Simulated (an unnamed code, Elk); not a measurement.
**Band structure of PbF₂**

```yaml
crystal:
  lattice:
    - [0.00000, 2.96985, 2.96985]
    - [2.96985, 0.00000, 2.96985]
    - [2.96985, 2.96985, 0.00000]
  atoms:
    - { symbol: Pb, position: [0.00000, 0.00000, 0.00000] }
    - { symbol: F, position: [0.25000, 0.25000, 0.25000] }
    - { symbol: F, position: [0.75000, 0.75000, 0.75000] }
```

Atom numbers follow the list: Pb1, F2, F3.

The cell is COD entry 9014557, as deposited and not checked against the literature; nothing was relaxed.

Spin–orbit coupling is left out, though it moves levels of the heavy atoms by tenths of an eV or more.

Level of theory: DFT, PBE, all-electron APW+lo, Dirac cores, scalar-relativistic bands in Elk 11.2.3 with local patches.

Settings: a Γ-centred 7×7×7 k mesh, Fermi–Dirac smearing of 0.0272 eV, R·Kmax = 8 on the mean sphere radius, lmax = 10, no spin polarisation; the unnamed code's LAPW agrees with Elk's plain run of this crystal within 0.15 eV in the gap (where the two part, Elk's levels and gaps are left out).

Points in fractions of the reciprocal vectors of this cell: Γ (0, 0, 0), X (0.5, 0, 0.5), U (0.625, 0.25, 0.625), K (0.375, 0.375, 0.75), L (0.5, 0.5, 0.5), W (0.5, 0.25, 0.75). The path joins them by straight lines in the order Γ–X–U–K–Γ–L–W–X; legs that retrace an earlier one aren't tabulated. Energies are in eV from the top of the valence band.

Q: List the levels at L between -20 and 10 eV.

A: -14.36 (×2), -14.29 (×2), -14.17, -5.89, -2.99, -2.65 (×2), -2.12 (×2), -0.03, 5.03, 7.67 (×2).

Q: List the levels at K between -20 and 10 eV.

A: -14.34, -14.31, -14.30, -14.25, -14.19, -6.32, -3.45, -3.28, -2.04, -1.69, -1.54, -0.03, 5.32, 6.68, 7.88, 9.87.

Q: List the levels at Γ between -20 and 10 eV.

A: -14.37 (×3), -14.32 (×2), -4.64, -2.44 (×3), -1.95 (×3), 6.79 (×3).

Q: What is the band gap?

A: 4.43 eV, indirect from W (0.5, 0.25, 0.75) to X (0.5, 0, 0.5).

Q: What is the character of the state at the top of the valence band on the path?

A: F p 59 %, Pb s 31 % inside the spheres, with 9 % between them (or in higher l).

Q: What is the character of the state at the bottom of the conduction band on the path?

A: Pb p 40 %, F s 8 % inside the spheres, with 52 % between them (or in higher l).

Wall times with 3 atoms in the input: unnamed code, 24 s on one thread of Arm Neoverse V2. Time covers all that its run computed. Some hosts were shared, and the unnamed code was a development build.
